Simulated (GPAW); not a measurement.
Crystal: Cu2O (Cuprite).

```
Cu O
1.0
     4.26000    0.00000    0.00000
     0.00000    4.26000    0.00000
     0.00000    0.00000    4.26000
Cu O
4 2
Direct
  0.75000 0.25000 0.75000
  0.75000 0.75000 0.25000
  0.25000 0.75000 0.75000
  0.25000 0.25000 0.25000
  0.50000 0.50000 0.50000
  0.00000 0.00000 0.00000
```

| Quantity | Value |
| --- | --- |
| Program | GPAW 26.7.0 |
| Task | relaxation of cell and atoms |
| Functional | PBEsol |
| Dispersion | D3(BJ) |
| Potentials or basis | PAW data sets generated in the run's folder for this functional |
| Cutoff | 800 eV |
| Basis | pw |
| k mesh | 6 × 6 × 6 |
| Occupations | fermi-dirac, width 0.05 eV |
| Spin | no spin polarisation |

At the start: pressure -4.3 GPa; volume 12.88 Å³/atom.

How do energy, volume and symmetry change on relaxing?

Over 3 steps the energy falls by 3.8 meV/atom and the volume is 12.45 Å³/atom (-3.4 %); space group Pn-3m (No. 224, to 0.05 Å).

The path:
```
step  energy change (eV)  largest force (eV/Å)  pressure (GPa)  volume (Å³)
   1              0.0000                0.0000           -4.26        77.31
   2             -0.0040                0.0000           -3.97        77.12
   3             -0.0227                0.0000            0.22        74.69
```

Final structure:
```cif
data_structure
_symmetry_space_group_name_H-M 'P 1'
_symmetry_Int_Tables_number 1
_cell_length_a 4.2113
_cell_length_b 4.2113
_cell_length_c 4.2113
_cell_angle_alpha 90.000
_cell_angle_beta 90.000
_cell_angle_gamma 90.000
_cell_volume 74.69
loop_
_atom_site_label
_atom_site_type_symbol
_atom_site_fract_x
_atom_site_fract_y
_atom_site_fract_z
_atom_site_occupancy
Cu1 Cu 0.75000 0.25000 0.75000 1
Cu2 Cu 0.75000 0.75000 0.25000 1
Cu3 Cu 0.25000 0.75000 0.75000 1
Cu4 Cu 0.25000 0.25000 0.25000 1
O1 O 0.50000 0.50000 0.50000 1
O2 O 0.00000 0.00000 0.00000 1
```

Caveat: with these Cu and Au data sets, volumes or pressures lay over 1.5 % or 2 GPa off other programs in two to four cells of ten; the real-space grid changes only in steps as the cell moves.

Run time: the PBEsol+D3(BJ) cell relaxation behind this (6 atoms in its input) took 3.1 min of wall time on one thread of Arm Neoverse V2. The host was shared, so the time is rough.
